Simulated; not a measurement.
Input and command of a calculation (plane waves; scalar-relativistic PAW potentials unless the input names others):

```yaml
crystal:
  lattice:
    - [0.0, 1.9691, 1.9691]
    - [1.9691, 0.0, 1.9691]
    - [1.9691, 1.9691, 0.0]
  atoms:
    - { symbol: W, position: [0.0, 0.0, 0.0] }
basis:
  ecutwfc: 420
kpoints:
  mp_grid: { grid: [20, 20, 20] }
hamiltonian:
  xc: pbesol
scf:
  occupations: { method: gaussian, width: 0.15 }
  conv_thr: 0.3
  max_iter: 75
output:
  forces: true
  eigenvalues: true
  stress: true
```

```bash
dft run input.yaml --threads 1 --pin off --max-ram 2560MiB --backend cpu --events-out ev --progress --plain --runs-dir out
```

**Question.** What will the program do with this input?

**Answer.** The program refuses it, because of a keyword of another program (scf.conv_thr: not typed → 0.3). Without that key it is accepted.

Abridged log:
```
Error: YAML parse error: error: line 16 column 3: unknown field `conv_thr`, expected one of max_iter, algorithm, n_extra_bands, self_checks, convergence, lower_state_search, omitted_lower_state_checks, lower_solution_reach, mixing, occupations, eigensolver, initial_density, exx
  --> <input>:16:3
   |
14 | scf:
15 |   occupations: { method: gaussian, width: 0.15 }
16 |   conv_thr: 0.3
   |   ^ unknown field `conv_thr`, expected one of max_iter, algorithm, n_extra_bands, self_checks, convergence, lower_state_search, omitted_lower_state_checks, lower_solution_reach, mixing, occupations, eigensolver, initial_density, exx
17 |   max_iter: 75
18 | output:
   |
```